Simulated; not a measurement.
**TiPd$_{3}$: how the free axis answers a strain**

TiPd$_{3}$, Pm-3m, a = 3.867 Å. The structure is a COD entry; whether it is the stable form wasn't checked. The program: PBEsol, PAW, 420 eV, Γ-centred 14×14×14 mesh on 4 atoms, Gaussian smearing 0.10 eV; no spin polarisation. Series: biaxial strain in the a-b plane, c and atoms relaxed; x is the strain in per cent. y is the change of c in per cent of 3.867 Å.

```
x (%) y (%)
 -4.5      ?
 -3.0   3.07
 -1.5   1.57
  0.0   0.00
  1.5  -1.61
  3.0  -3.23
  4.5  -4.89
```

Task: Fit y = c1 x + c2 x² to the other rows, say what c1 measures, and predict the missing y.

Result: Least squares on the rows shown. y = −1.051 x − 0.008230 x². With no stress along c, c1 = −2C12/C11 = -1.051. At x = -4.5 the fit asked for gives 4.56 %. The run gave 4.55 %, so the fit is 0.01 % too high, within twice the rms miss on the fitted rows (0.010 %).

Wall time of the runs with 4 atoms in the input, where recorded: PBEsol single point, 9.6 s; PBEsol cell relaxation (6 runs), 2 to 2.7 min each. They ran on one thread of Arm Neoverse V2. Each time covers all that its run computed. The hosts were shared, and the program was a development build.
